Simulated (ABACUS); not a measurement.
# AlP (F-43m) in ABACUS: further runs

The runs below take AlP through band structure, equation of state, with PBEsol.

Program: ABACUS 3.10.1. These are calculated values, not measurements. Logs are shortened: lines on timing, memory, paths and dates and some standing lists are left out, and cuts for length are marked.

**The experiment to reproduce.**

A printed reference work, data compilation reports, for a bulk crystal of AlP at 4.2 K: band gap 2.505 eV (indirect).

How close the calculation comes is told below.

## Step 1: The crystal as given

Symmetry: F-43m, No. 216, cubic system. Conventional cell: a = 5.451 Å, b = 5.451 Å, c = 5.451 Å, α = 90.00°, β = 90.00°, γ = 90.00°. P (site symmetry -43m) is surrounded by 4 Al at 2.36 Å. Al (site symmetry -43m) is surrounded by 4 P at 2.36 Å.

## Step 2: Band structure, PBEsol

INPUT

```
INPUT_PARAMETERS
suffix              AlP
calculation         nscf
basis_type          pw
pseudo_dir          ./
symmetry            -1
dft_functional      pbesol
ecutwfc             44.0
pseudo_rcut         10
nspin               1
nbands              14
ks_solver           dav
smearing_method     fd
smearing_sigma      0.00367493
scf_thr             1e-08
scf_nmax            100
mixing_type         broyden
mixing_beta         0.7
init_chg            file
pw_diag_thr         1e-07
out_band            1
kpar                4
```

STRU

```
ATOMIC_SPECIES
P 30.9738 P.upf
Al 26.9815 Al.upf

LATTICE_CONSTANT
1.8897261246

LATTICE_VECTORS
0.0000000000 2.7255000000 2.7255000000
2.7255000000 0.0000000000 2.7255000000
2.7255000000 2.7255000000 0.0000000000

ATOMIC_POSITIONS
Direct

P
0.0
1
0.7500000000 0.7500000000 0.7500000000 1 1 1

Al
0.0
1
0.0000000000 0.0000000000 0.0000000000 1 1 1
```

KPT

```
K_POINTS
12
Line
0.00000000 0.00000000 0.00000000 10 // G
0.50000000 0.00000000 0.50000000 10 // X
0.50000000 0.25000000 0.75000000 10 // W
0.37500000 0.37500000 0.75000000 10 // K
0.00000000 0.00000000 0.00000000 10 // G
0.50000000 0.50000000 0.50000000 10 // L
0.62500000 0.25000000 0.62500000 10 // U
0.50000000 0.25000000 0.75000000 10 // W
0.50000000 0.50000000 0.50000000 10 // L
0.37500000 0.37500000 0.75000000 1 // K
0.62500000 0.25000000 0.62500000 10 // U
0.50000000 0.00000000 0.50000000 1 // X
```

Potentials or basis: PseudoDojo NC SR 0.4.1 PBE standard, plane waves.

Command:

```sh
> OMP_NUM_THREADS=1 mpirun -np 4 abacus > log
```

running log:

```text
ABACUS v3.10.1

               Atomic-orbital Based Ab-initio Computation at UStc

 ------------------------------------------------------------------------------------

 READING GENERAL INFORMATION
                           global_out_dir = OUT.AlP/
                           global_in_card = INPUT
                               pseudo_dir = ./
                              orbital_dir =
                                    DSIZE = 4
                                    GSIZE = 1

 READING UNITCELL INFORMATION
                                    ntype = 2
                  lattice constant (Bohr) = 1.88973
              lattice constant (Angstrom) = 1

 READING ATOM TYPE 1
                               atom label = P
                      L=0, number of zeta = 1
                      L=1, number of zeta = 1
                      L=2, number of zeta = 1
             number of atom for this type = 1

 READING ATOM TYPE 2
                               atom label = Al
                      L=0, number of zeta = 1
                      L=1, number of zeta = 1
                      L=2, number of zeta = 1
             number of atom for this type = 1

                        TOTAL ATOM NUMBER = 2
DIRECT COORDINATES
    atom                   x                   y                   z     mag                  vx                  vy                  vz
taud_P1            0.7500000000        0.7500000000        0.7500000000  0.0000        0.0000000000        0.0000000000        0.0000000000
taud_Al1            0.0000000000        0.0000000000        0.0000000000  0.0000        0.0000000000        0.0000000000        0.0000000000

                          Volume (Bohr^3) = 273.253
                             Volume (A^3) = 40.4919

 Lattice vectors: (Cartesian coordinate: in unit of a_0)
                   +0             +2.7255             +2.7255
              +2.7255                  +0             +2.7255
              +2.7255             +2.7255                  +0
 Reciprocal vectors: (Cartesian coordinate: in unit of 2 pi/a_0)
            -0.183453           +0.183453           +0.183453
            +0.183453           -0.183453           +0.183453
            +0.183453           +0.183453           -0.183453
 The esolver type has been set to : ksdft_pw

                PAO radial cut off (Bohr) = 10

 Read in pseudopotential file is P.upf
                     pseudopotential type = NC
          exchange-correlation functional = PBE
                 nonlocal core correction = 1
                        valence electrons = 5
                                     lmax = 2
                           number of zeta = 2
                     number of projectors = 6
                           L of projector = 0
                           L of projector = 0
                           L of projector = 1
                           L of projector = 1
                           L of projector = 2
                           L of projector = 2
 XC functional updated to : pbesol
          exchange-correlation functional = PBESOL
                PAO radial cut off (Bohr) = 10

 Read in pseudopotential file is Al.upf
                     pseudopotential type = NC
          exchange-correlation functional = PBE
                 nonlocal core correction = 1
                        valence electrons = 3
                                     lmax = 2
                           number of zeta = 2
                     number of projectors = 6
                           L of projector = 0
                           L of projector = 0
                           L of projector = 1
                           L of projector = 1
                           L of projector = 2
                           L of projector = 2
 XC functional updated to : pbesol
          exchange-correlation functional = PBESOL
     initial pseudo atomic orbital number = 8

 SETUP THE ELECTRONS NUMBER
             electron number of element P = 5
       total electron number of element P = 5
            electron number of element Al = 3
      total electron number of element Al = 3
            AUTOSET number of electrons:  = 8
                           occupied bands = 4
                                   NBANDS = 14
                                   NLOCAL = 18

 SETUP THE PLANE WAVE BASIS
 energy cutoff for charge/potential (unit:Ry) = 176
            fft grid for charge/potential = [ 32, 32, 32 ]
                        fft grid division = [ 1, 1, 1 ]
        big fft grid for charge/potential = [ 32, 32, 32 ]
                                     nbxx = 32768
                                     nrxx = 32768

 SETUP PLANE WAVES FOR CHARGE/POTENTIAL
                    number of plane waves = 10849
                         number of sticks = 649

 PARALLEL PW FOR CHARGE/POTENTIAL
     PROC   COLUMNS(POT)             PW
        1            649          10849
 --------------- sum -------------------
        1            649          10849
                            number of |g| = 160
                                  max |g| = 15.8851
                                  min |g| = 0

----------- Double Check Mixing Parameters Begin ------------
mixing_type: broyden
mixing_beta: 0.7
mixing_gg0: 1
mixing_gg0_min: 0.1
mixing_ndim: 8
----------- Double Check Mixing Parameters End ------------

 SETUP K-POINTS
                                    nspin = 1
                                   nkstot = 102
K-POINTS DIRECT COORDINATES
 KPOINTS    DIRECT_X    DIRECT_Y    DIRECT_Z  WEIGHT
       1  0.00000000  0.00000000  0.00000000  1.0000
       2  0.05000000  0.00000000  0.05000000  1.0000
       3  0.10000000  0.00000000  0.10000000  1.0000
       4  0.15000000  0.00000000  0.15000000  1.0000
       5  0.20000000  0.00000000  0.20000000  1.0000
       6  0.25000000  0.00000000  0.25000000  1.0000
[... 22 lines left out ...]
      29  0.40000000  0.35000000  0.75000000  1.0000
      30  0.38750000  0.36250000  0.75000000  1.0000
[... 72 further k points ...]

           k-point number in this process = 26
       minimum distributed K point number = 25

[... K-POINTS CARTESIAN COORDINATES: 26 rows ...]

[... K-POINTS DIRECT COORDINATES: 26 rows ...]

 SETUP PLANE WAVES FOR WAVE FUNCTIONS
     energy cutoff for wavefunc (unit:Ry) = 44
              fft grid for wave functions = [ 32, 32, 32 ]
                    number of plane waves = 1807
                         number of sticks = 199

 PARALLEL PW FOR WAVE FUNCTIONS
     PROC   COLUMNS(POT)             PW
        1            199           1807
 --------------- sum -------------------
        1            199           1807

 SETUP NONLOCAL PSEUDOPOTENTIALS IN PLANE WAVE BASIS
 P non-local projectors:
 projector 1 L=0
 projector 2 L=0
 projector 3 L=1
 projector 4 L=1
 projector 5 L=2
 projector 6 L=2
 Al non-local projectors:
 projector 1 L=0
 projector 2 L=0
 projector 3 L=1
 projector 4 L=1
 projector 5 L=2
 projector 6 L=2
      TOTAL NUMBER OF NONLOCAL PROJECTORS = 36

 Init Non-Local PseudoPotential table :
 Init Non-Local-Pseudopotential done.

                                     npwx = 1371

 Make real space PAO into reciprocal space.
       max mesh points in Pseudopotential = 1001
     dq(describe PAO in reciprocal space) = 0.01
                                    max q = 800

 number of pseudo atomic orbitals for P is 2
WARNING: norm of atomic wavefunction # 2 of atomic type P is 0.999977, renormalized

 number of pseudo atomic orbitals for Al is 2
WARNING: norm of atomic wavefunction # 1 of atomic type Al is 0.99999, renormalized
WARNING: norm of atomic wavefunction # 2 of atomic type Al is 0.998797, renormalized

 -------------------------------------------
 NONSELF-CONSISTENT
 -------------------------------------------
                                 init_chg = file
 try to read charge from file
 Read in the charge density: OUT.AlP//AlP-CHARGE-DENSITY.restart

 PW ALGORITHM --------------- ION=   1  ELEC=   1--------------------------------
 k(1/102) Iter steps (avg)=12 threshold=1e-07
 k(2/102) Iter steps (avg)=11 threshold=1e-07
 k(3/102) Iter steps (avg)=11 threshold=1e-07
 k(4/102) Iter steps (avg)=11 threshold=1e-07
 k(5/102) Iter steps (avg)=12 threshold=1e-07
 k(6/102) Iter steps (avg)=13 threshold=1e-07
 k(7/102) Iter steps (avg)=17 threshold=1e-07
 k(8/102) Iter steps (avg)=22 threshold=1e-07
 k(9/102) Iter steps (avg)=22 threshold=1e-07
 k(10/102) Iter steps (avg)=18 threshold=1e-07
[... 6 lines left out ...]
 k(17/102) Iter steps (avg)=26 threshold=1e-07
 k(18/102) Iter steps (avg)=23 threshold=1e-07
 k(19/102) Iter steps (avg)=21 threshold=1e-07
 k(20/102) Iter steps (avg)=19 threshold=1e-07
 k(21/102) Iter steps (avg)=20 threshold=1e-07
 k(22/102) Iter steps (avg)=21 threshold=1e-07
 k(23/102) Iter steps (avg)=21 threshold=1e-07
 k(24/102) Iter steps (avg)=23 threshold=1e-07
 k(25/102) Iter steps (avg)=23 threshold=1e-07
 k(26/102) Iter steps (avg)=22 threshold=1e-07
[... levels at 26 k points of this process ...]

 Density error is 0.00000000000
                          Error Threshold = 1.00000000000e-07
----------------------------------------------------------
     Energy           Rydberg                 eV
----------------------------------------------------------
 E_KohnSham     -18.5521596283       -252.4150811503
 E_KS(sigma->0) -18.5521596231       -252.4150810798
 E_Harris       -18.5521596283       -252.4150811503
 E_band         0.3223965376         4.3864299267
 E_one_elec     3.3633455447         45.7606637505
 E_Hartree      1.8037515049         24.5412982426
 E_xc           -6.2505461149        -85.0430427743
 E_Ewald        -17.4687105526       -237.6740002281
 E_entropy(-TS) -0.0000000104        -0.0000001411
 E_descf        0.0000000000         0.0000000000
 E_exx          0.0000000000         0.0000000000
 E_Fermi        0.4259494115         5.7953390562
----------------------------------------------------------

 charge density convergence is achieved
 final etot is -252.41508115 eV
 EFERMI = 5.7953390562 eV

 STATE ENERGY(eV) AND OCCUPATIONS    NSPIN == 1
 1/26 kpoint (Cartesian) = 0.0000 0.0000 0.0000 (1363 pws)
       1       -6.50762      0.0196078
       2        5.06998      0.0196078
       3        5.06998      0.0196078
       4        5.06998      0.0196078
       5        8.27499    5.68143e-24
       6        9.56852    3.30378e-35
       7        9.56852    3.30378e-35
       8        9.56852    3.30377e-35
       9        13.8355    2.86346e-72
      10        13.8355    2.86345e-72
      11        15.1834    5.61044e-84
      12        17.1787        0.00000
      13        17.1787        0.00000
      14        17.1787        0.00000

 2/26 kpoint (Cartesian) = 0.0000 0.018345 0.0000 (1371 pws)
       1       -6.46995      0.0196078
       2        4.83212      0.0196078
       3        4.97883      0.0196078
       4        4.97883      0.0196078
       5        8.52801    3.60366e-26
       6        9.44927    3.58748e-34
       7        9.71024    1.94093e-36
       8        9.71024    1.94093e-36
       9        13.4852    3.15564e-69
      10        13.8829    1.10934e-72
      11        15.3753    1.20794e-85
      12        17.2556        0.00000
      13        17.2556        0.00000
      14        17.4013        0.00000

 3/26 kpoint (Cartesian) = 0.0000 0.036691 0.0000 (1343 pws)
       1       -6.35774      0.0196078
       2        4.27206      0.0196078
       3        4.73917      0.0196078
       4        4.73917      0.0196078
       5        9.09561    4.23264e-31
       6        9.13926    1.76788e-31
       7        10.1007    7.88269e-40
       8        10.1007    7.88268e-40
       9        12.7463    8.26326e-63
      10        14.0250    6.46381e-74
      11        15.9148        0.00000
      12        17.4853        0.00000
      13        17.4853        0.00000
      14        17.8446        0.00000
[... 17 lines left out ...]
 5/26 kpoint (Cartesian) = 0.0000 0.073381 0.0000 (1343 pws)
       1       -5.92204      0.0196078
       2        2.86554      0.0196078
       3        4.07768      0.0196078
       4        4.07768      0.0196078
       5        8.26395    7.08530e-24
       6        9.56284    3.70092e-35
       7        11.3528    1.04904e-50
       8        11.3528    1.04904e-50
       9        12.2352    2.27319e-58
      10        14.5914    7.77732e-79
      11        17.6615        0.00000
      12        18.3686        0.00000
      13        18.3686        0.00000
      14        18.8583        0.00000

 6/26 kpoint (Cartesian) = 0.0000 0.091726 0.0000 (1355 pws)
       1       -5.61130      0.0196078
       2        2.14607      0.0196078
       3        3.75274      0.0196078
       4        3.75274      0.0196078
       5        7.81649    5.45684e-20
       6        9.03422    1.44494e-30
       7        12.1116    2.69447e-57
       8        12.1116    2.69447e-57
       9        12.9813    7.50825e-65
      10        15.0135    1.67846e-82
      11        18.6777        0.00000
      12        18.9481        0.00000
      13        18.9481        0.00000
      14        19.4972        0.00000

[... levels at 20 further k points ...]

 --------------------------------------------
 !FINAL_ETOT_IS -252.4150811503305 eV
 --------------------------------------------

 Output bands in file: OUT.AlP/BANDS_1.dat
```

Wall time 4.6 s (4 MPI ranks of AMD EPYC 7R43 (Zen 3), shared host); peak memory 0.36 GiB.

Results:

```
Band gap along the path : 1.40 eV, indirect (least direct gap 3.21 eV)
```

Levels at the corners of the path, in eV from the Fermi level:
```tsv
point	band 2	band 3	band 4	band 5	band 6	band 7
Γ	-0.70	-0.70	-0.70	2.50	3.80	3.80
X	-6.07	-2.85	-2.85	0.70	1.65	10.31
W	-5.66	-3.96	-3.60	3.50	5.21	5.33
K	-5.78	-4.21	-2.47	1.59	4.32	7.70
Γ	-0.70	-0.70	-0.70	2.50	3.80	3.80
L	-6.32	-1.48	-1.48	2.02	4.02	4.02
U	-5.78	-4.21	-2.47	1.59	4.32	7.70
W	-5.66	-3.96	-3.60	3.50	5.21	5.33
L	-6.32	-1.48	-1.48	2.02	4.02	4.02
K	-5.78	-4.21	-2.47	1.59	4.32	7.70
U	-5.78	-4.21	-2.47	1.59	4.32	7.70
X	-6.07	-2.85	-2.85	0.70	1.65	10.31
```

Caveat: the density is read from an earlier self-consistent run, whose mesh may be coarse.

[end of part 1 of 2]
